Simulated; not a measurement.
# AlCr2 (I4/mmm): reference runs

Reference runs on AlCr2: the cell as given and a disturbed copy.

All numbers are computed with an electronic-structure code; they aren't measurements. Logs are shortened: lines on timing, memory, paths and dates and some standing lists are left out, and cuts for length are marked.

### 1 The structure

Symmetry: I4/mmm, No. 139, tetragonal system. Conventional cell: a = 2.931 Å, b = 2.931 Å, c = 8.626 Å, α = 90.00°, β = 90.00°, γ = 90.00°. Cr (site symmetry 4mm) is surrounded by 4 Cr at 2.36 Å and 4 Al at 2.61 Å. Al (site symmetry 4/mmm) is surrounded by 10 Cr at 2.61 to 2.72 Å and 4 Al at 2.93 Å.

The cell is a database's computed one.

### 2 Single point, PBE, collinear spin, ferromagnetic start

Contents of input.yaml:

```yaml
crystal:
  lattice:
    - [-1.465389668, 1.465389668, 4.3128422586]
    - [1.465389668, -1.465389668, 4.3128422586]
    - [1.465389668, 1.465389668, -4.3128422586]
  atoms:
    - { symbol: Cr, position: [0.68450727, 0.68450727, 0.0], spin: 3.0 }
    - { symbol: Cr, position: [0.31549273, 0.31549273, 0.0], spin: 3.0 }
    - { symbol: Al, position: [0.0, 0.0, 0.0] }
hamiltonian:
  xc: pbe
  pseudopotentials: { kind: paw }
magnetization:
  spin_polarized: true
kpoints:
  mp_grid: { grid: [13, 13, 13] }
scf:
  occupations: { method: fermi_dirac, width: 0.05 }
output:
  forces: true
  stress: true
  eigenvalues: true
```

Potentials or basis: built-in PAW.

Launch:

```
$ dft run input.yaml --threads 2 --pin off --max-ram 5120MiB --backend cpu --events-out ev --progress --plain --runs-dir out
```

The log of the run:

```text
Warning: RAYON_NUM_THREADS=2 ignored (pool sized by the plan → 2); use --threads N
basis.fft_grid_basis auto: the FFT boxes are laid along the combinations [[1, 0, 1], [0, 1, 1], [0, 0, 1]] of the cell's own vectors, 2.931, 2.931 and 4.785 Å long. The dense box has 20×20×32 points. Along the cell's own vectors, as sized, it would have 32×32×32, 2.56 times as many. Of the 16 symmetry operations that the crystal satisfies within crystal.symmetry.tolerance (time reversal apart; of a slab, those that keep its plane) the dense box along the cell's own vectors carries 16, and the one as laid loses 12 of those. basis.fft_grid_basis: typed keeps the cell's own vectors: state it where this run's energies or levels are differenced outside the engine with another run's, or held beside a run that keeps those vectors.
Engine: dft, aarch64-unknown-linux-gnu
Pseudopotentials: kind: paw
Pseudopotential: Cr, paw, valence charge 14, recommended cutoff 420 eV (normal), Cr.paw
Pseudopotential: Al, paw, valence charge 3, recommended cutoff 420 eV (normal), Al.paw
Functional definition: PBE
  parameter kappa = 0.804
  parameter beta = 0.06672455060314922
  exchange = pbe_x(kappa = kappa, mu = beta*pi^2/3)
  correlation = pbe_c(beta = beta)
Crystal: 3 atoms, lattice volume = 37.045 Å³
Basis set: ecut = 420 eV, 699 PW (Γ), FFT grids on a1+a3, a2+a3, a3, exchange–correlation on 40×40×64 points (8 copies of the dense FFT grid, shifted against one another)
Bands: 23, of which v1, the nominal top of the filled ones, is band 16 counted from 1 (15 counted from 0)
Symmetry: 16 space group operations
Space group: I4/mmm (ITA 139), of the structure as read, at distance tolerance 3.3e-5 Å
Magnetic group: BNS 139.531 (UNI 1191), of the structure as read, at distance tolerance 3.3e-5 Å
k-points: 196 of 2197
Non-local potential: Cr, projectors of the file, l = 0: 3, l = 1: 2, l = 2: 3, l = 3: 1
Non-local potential: Al, projectors of the file, l = 0: 2, l = 1: 2, l = 2: 1
PAW form: soft (Blöchl's): semilocal exchange-correlation on the pseudo side does not see the compensation charge
PAW one-centre angular grid: Cr, 590 points (default); XC on 64 Gauss nodes
PAW one-centre angular grid: Al, 110 points (default); XC on 64 Gauss nodes
Initial density: superposition of atomic densities (chi_scale 0.1, normalization cell)
Starting moments: Σ|m| = 6 μB on 2 of 3 sites
Initial wavefunctions: pseudopotential atomic-orbital guess
Functional: x = pbe(κ = 0.804, μ = 0.2195149727645171), c = pbe(β = 0.06672455060314922)
SCF iter   1: F=—  HF=-7299.608146 eV  |F-HF|=—  |Δ(HF+E_count)|=         —  Δρ=2.55e-1 (↑2.55e-1 ↓9.72e-2)  dr2=1.26e1  dr2_m=9.45e0  M=0.704 μB ∫|m|=0.812 μB  β_m=0.30  ethr=3.10e-3  ⟨swp⟩=4.2  Hψ=33325  notcnv=0
Mixer restart at iter 1: flushing history
preconditioner: auto → Kerker (q_TF=auto, 2.648 Å⁻¹)  [metal: Δε(μ)=0.001 eV  Ē_g=6.695 eV  σ=0.050 eV  W_gap=0.01  n_scr=10 (ndim 8)  ℏωp=23.6 eV  f_vac=0.000  D(μ)=2.05/eV (n_scr^D=24)]
spin=Collinear: Kerker preconditioning applied to the charge; magnetization (m = ρ↑ − ρ↓) channel mixes plain (no charge-response kernel on spin).
SCF iter   2: F=—  HF=-7295.074000 eV  |F-HF|=—  |Δ(HF+E_count)|=    4.53e0  Δρ=1.56e-1 (↑1.56e-1 ↓8.73e-2)  dr2=3.01e0  dr2_m=4.71e0  M=0.650 μB ∫|m|=0.736 μB  β_m=0.54  ethr=3.10e-3  ⟨swp⟩=2.1  Hψ=19781  notcnv=0  defer=652
SCF iter   3: F=—  HF=-7293.343620 eV  |F-HF|=—  |Δ(HF+E_count)|=    1.73e0  Δρ=3.59e-2 (↑3.59e-2 ↓3.41e-2)  dr2=1.23e-1  dr2_m=3.87e-1  M=0.352 μB ∫|m|=0.403 μB  β_m=0.67  ethr=3.10e-3  ⟨swp⟩=2.2  Hψ=16209  notcnv=0  defer=634
SCF iter   4: F=—  HF=-7293.361889 eV  |F-HF|=—  |Δ(HF+E_count)|=   1.83e-2  Δρ=9.11e-3 (↑2.50e-3 ↓9.11e-3)  dr2=6.23e-2  dr2_m=7.58e-3  M=0.112 μB ∫|m|=0.143 μB  β_m=0.83  ethr=3.96e-4  ⟨swp⟩=2.2  Hψ=16205  notcnv=0  defer=580
SCF iter   5: F=—  HF=-7293.342237 eV  |F-HF|=—  |Δ(HF+E_count)|=   1.97e-2  Δρ=3.70e-3 (↑1.95e-3 ↓3.70e-3)  dr2=6.62e-3  dr2_m=4.89e-4  M=-0.002 μB ∫|m|=0.007 μB  β_m=0.92  ethr=2.01e-4  ⟨swp⟩=2.1  Hψ=14307  notcnv=0  defer=583
SCF iter   6: F=—  HF=-7293.349414 eV  |F-HF|=—  |Δ(HF+E_count)|=   7.18e-3  Δρ=1.35e-3 (↑1.35e-3 ↓5.06e-4)  dr2=7.43e-4  dr2_m=1.18e-4  M=0.016 μB ∫|m|=0.019 μB  β_m=0.96  ethr=2.13e-5  ⟨swp⟩=2.1  Hψ=15816  notcnv=0  defer=602
SCF iter   7: F=—  HF=-7293.349653 eV  |F-HF|=—  |Δ(HF+E_count)|=   2.39e-4  Δρ=4.19e-4 (↑4.19e-4 ↓3.06e-4)  dr2=1.43e-5  dr2_m=4.30e-5  M=0.008 μB ∫|m|=0.009 μB  β_m=0.98  ethr=2.40e-6  ⟨swp⟩=2.6  Hψ=13534  notcnv=0  defer=602
SCF iter   8: F=—  HF=-7293.349670 eV  |F-HF|=—  |Δ(HF+E_count)|=   1.74e-5  Δρ=1.11e-4 (↑1.11e-4 ↓3.91e-5)  dr2=7.15e-6  dr2_m=8.62e-7  M=0.001 μB ∫|m|=0.002 μB  β_m=0.99  ethr=4.61e-8  ⟨swp⟩=2.7  Hψ=15420  notcnv=0  defer=602
SCF iter   9: F=—  HF=-7293.349669 eV  |F-HF|=—  |Δ(HF+E_count)|=   1.58e-6  Δρ=2.20e-5 (↑1.95e-5 ↓2.20e-5)  dr2=6.01e-8  dr2_m=1.27e-7  M=0.000 μB ∫|m|=0.001 μB  β_m=0.98  ethr=2.31e-8  ⟨swp⟩=2.1  Hψ=11769  notcnv=0  defer=602
SCF iter  10: F=—  HF=-7293.349669 eV  |F-HF|=—  |Δ(HF+E_count)|=   8.29e-9  Δρ=1.49e-5 (↑5.15e-6 ↓1.49e-5)  dr2=5.20e-8  dr2_m=2.97e-8  M=0.000 μB ∫|m|=0.000 μB  β_m=0.99  ethr=1.94e-10  ⟨swp⟩=2.0  Hψ=14344  notcnv=0  defer=602
SCF iter  11: F=—  HF=-7293.349669 eV  |F-HF|=—  |Δ(HF+E_count)|=   6.01e-9  Δρ=2.71e-6 (↑2.71e-6 ↓9.23e-7)  dr2=2.76e-9  dr2_m=7.98e-10  M=0.000 μB ∫|m|=0.000 μB  β_m=0.97  ethr=1.68e-10  ⟨swp⟩=2.6  Hψ=14373  notcnv=0  defer=602
SCF iter  12: F=—  HF=-7293.349669 eV  |F-HF|=—  |Δ(HF+E_count)|=  5.18e-11  Δρ=3.73e-7 (↑2.63e-7 ↓3.73e-7)  dr2=2.12e-10  dr2_m=1.71e-12  M=-0.000 μB ∫|m|=0.000 μB  β_m=0.99  ethr=8.89e-12  ⟨swp⟩=2.8  Hψ=14756  notcnv=0  defer=602
SCF iter  13: F=-7293.349669 eV  HF=-7293.349669 eV  |F-HF|=3.82e-11  |Δ(HF+E_count)|=  4.09e-11  Δρ=1.57e-7 (↑1.48e-7 ↓1.57e-7)  dr2=3.88e-11  dr2_m=2.92e-14  M=-0.000 μB ∫|m|=0.000 μB  ethr=1.00e-12  ⟨swp⟩=5.5  Hψ=29533  notcnv=0
SCF 1 converged in 13 iterations: F = -7293.349669 eV  dr2 = 3.88e-11
WARN: the starting moments were not kept: the SCF closed with an absolute magnetisation of 9.2e-7 μB, where they sum to 6 μB in size (2 sites). That is at most 0.1 of that sum. Measured as dr2_m measures the in/out step, that magnetisation stands 3.7e-13 eV from none, at or under the dr2_threshold of 1.0e-7 eV: it is no larger than a step whose dr2_m would equal this threshold. The system may hold no moment; this SCF shows only that its start led to no more than that. To try another start: raise the starting moments (crystal.atoms[].spin, magnetization.per_species, magnetization.initial_magnetization, or on a non-collinear deck that types none of these the spinor_matrix: blocks that start its atoms; where the total moment is fixed, keep their sum and leave initial_magnetization as it is; typed ones take the place of any that the run laid by itself, positive ones on a crystal's lanthanoids without a Hubbard term where scf.initial_density.shell_occupations: [] is typed) or, if the notice of its spin-set hold's release reads "site moments contracting" or "site moments show no strong build", lengthen the hold (scf.mixing.spin_hold: { on: { confirm: 4 } }). Each may lead to a state that holds a moment. A second SCF, from the converged charge density, with the starting moments and any scf.initial_density.shell_occupations laid on it anew, would have followed, and was not run: the deck does not ask for one (magnetization.retry_lost_moments is false, the default). To let it run, set magnetization.retry_lost_moments: true and run the deck again, where that key's refused combinations let it; where memory then withholds it, that run's warning says so.
SCF converged after 13 iterations
Magnetization: -0.0000 μB (15.5000 up, 15.5000 down)
Absolute magnetization: 0.0000 μB (∫|ρ↑−ρ↓|, with the PAW one-centre terms)
Spin contamination: 0.0000 ħ² per cell (⟨S²⟩ above its minimum at these occupations)
Per-site moments (μB) at R_I (Å): [(-3.722276948402011e-7, 0.9736459807331715), (-3.722276948326195e-7, 0.9736459807331715), (1.3008681252491411e-8, 1.0778500120156493)]
Free energy (F): -7293.349669 eV
Harris-Foulkes:  -7293.349669 eV  (|F-HF|=3.82e-11)
Internal energy: -7293.327896 eV  (E = F + TS)
E sigma→0 (E₀):  -7293.338783 eV
Entropy (-TS):   -0.021772 eV (-7.257 meV/atom)
Fermi energy:    15.431126 eV
--- Per-component energies (eV) ---
  E_band       = -358.724267
  E_kinetic    = 715.055431
  E_local      = -3421.222823  (includes V_loc(G=0)·N_el)
  E_nonlocal   = 169.800420
  E_hartree    = 1526.103285
  E_xc         = -321.354775
  E_vxc        = -388.326749  (∫ρ·V_xc dr)
  E_paw        = -2859.579289  (= ΣΔE_a)
  E_vpaw       = -486.238309  (= ΣTr[D̂ρ^β])
  E_aug_tail   = 0.000716  (compensation charges beyond the density's cutoff)
  E_ewald      = -3102.130862
  E_smearing   = -0.021772  (= −TS)
  E_closure    = 0.000000  (closes the sum)
  Σ components = -7293.349669   (vs F -7293.349669, Δ=0.00e0)
--- Forces (eV/Å), atoms counted from 1 ---
  atom   1  Cr     0.00000000     0.00000000    -0.05846832
  atom   2  Cr     0.00000000     0.00000000     0.05846832
  atom   3  Al    -0.00000000     0.00000000     0.00000000
  max |Σ_I F_I| component: 2.78e-17 eV/Å
--- Stress (GPa, compression-positive) ---
        4.380363      -0.000000       0.000000
       -0.000000       4.380363      -0.000000
        0.000000       0.000000       3.081623
  P = ⅓ Tr σ = 3.9474 GPa (39.474 kbar)
--- Band table (eV; the first three rows and the last of 392) ---
  k-point 0 ↑: bands = ["-56.0130", "-55.7244", "-27.4728", "-27.4728", "-27.3881", "-27.1160", "-26.9075", "-26.9075", "5.8738", "11.4448", "12.1033", "13.1637", "14.7539", "15.3939", "15.3939", "15.6131", "15.6131", "15.7349", "17.7249", "17.8632", "19.0742", "23.9344", "25.0805"]
  k-point 1 ↑: bands = ["-56.0036", "-55.7313", "-27.4858", "-27.4697", "-27.4015", "-27.0924", "-26.9317", "-26.9078", "6.0909", "11.5326", "12.2120", "13.1885", "14.4539", "14.8834", "15.3444", "15.3769", "15.9460", "16.3736", "17.6858", "17.9635", "19.0236", "22.8479", "24.0759"]
  k-point 2 ↑: bands = ["-55.9774", "-55.7505", "-27.5216", "-27.4524", "-27.4413", "-27.0359", "-26.9954", "-26.9087", "6.7213", "11.8077", "12.5288", "13.1796", "14.1023", "14.1709", "15.0569", "15.3353", "16.3093", "16.8843", "17.4286", "18.5732", "18.9924", "21.7453", "22.6784"]
  k-point 195 ↓: bands = ["-56.0063", "-55.7299", "-27.4896", "-27.4661", "-27.3678", "-27.1326", "-26.9131", "-26.9091", "7.3325", "9.1374", "11.9493", "12.8692", "14.6692", "15.0417", "15.0892", "15.7318", "16.3943", "16.4194", "16.9172", "17.7008", "21.2644", "22.4757", "24.5944"]
```

Wall time 14 s (2 threads of Arm Neoverse V1, shared host); peak memory 0.53 GiB.

Results:

| Item | Value |
| --- | --- |
| Free energy | -7293.3497 eV |
| Pressure | 3.9 GPa |
| Largest force | 0.058 eV/Å |
| Band gap on the k mesh | none (metal or under the smearing width) |
| Net moment | 0.00 μB per cell |
| Absolute moment | 0.00 μB per cell |

Forces in eV/Å, atoms in the order of the input:
```
Cr   0.000  0.000 -0.058
Cr   0.000  0.000  0.058
Al   0.000  0.000  0.000
```

Caveat: the starting moments collapsed, and a magnetic state may lie lower; the starting moments weren't kept.

### 3 Single point, PBE, collinear spin, ferromagnetic start (atoms moved at random, drawn with an rms of 0.05 Å)

Edit input.yaml of step 2 so:

```diff
@@ -6,5 +6,5 @@
   atoms:
-    - { symbol: Cr, position: [0.68450727, 0.68450727, 0.0], spin: 3.0 }
-    - { symbol: Cr, position: [0.31549273, 0.31549273, 0.0], spin: 3.0 }
-    - { symbol: Al, position: [0.0, 0.0, 0.0] }
+    - { symbol: Cr, position: [0.665747, 0.671569, -0.018571], spin: 3.0 }
+    - { symbol: Cr, position: [0.309515, 0.311243, -0.014767], spin: 3.0 }
+    - { symbol: Al, position: [0.006787, 0.013105, 0.017653] }
 hamiltonian:
```

Potentials or basis: built-in PAW.

Launch:

```
$ dft run input.yaml --threads 2 --pin off --max-ram 5120MiB --backend cpu --events-out ev --progress --plain --runs-dir out
```

It took 2.7 min on 2 threads of Arm Neoverse V1, shared host; peak memory 1.8 GiB.

It converged, with:

* Free energy: -7293.2877 eV
* Pressure: 2.9 GPa
* Largest force: 1.212 eV/Å
* Band gap on the k mesh: none (metal or under the smearing width)
* Net moment: 0.00 μB per cell
* Absolute moment: 0.00 μB per cell

Forces on the atoms (eV/Å):
```
Cr   0.234  0.248  1.163
Cr   0.206  0.134 -0.832
Al  -0.440 -0.383 -0.331
```

Stress tensor (GPa, compression positive):
```
 4.33  0.20  0.13
 0.20  4.35  0.47
 0.13  0.47 -0.09
```

Levels at points of the mesh, in eV from the Fermi level:
Spin up:
```tsv
k point	band 13	band 14	band 15	band 16	band 17	band 18	band 19	band 20
(0.00, 0.00, 0.00)	-0.39	-0.03	-0.02	0.13	0.30	0.30	2.30	2.56
```
Spin down:
```
           k point  band 12  band 13  band 14  band 15  band 16  band 17  band 18  band 19  band 20  band 21
(0.00, 0.00, 0.00)    -2.13    -0.39    -0.03    -0.02     0.13     0.30     0.30     2.30     2.56     3.47
```

Caveat: the starting moments collapsed, and a magnetic state may lie lower; the starting moments weren't kept.
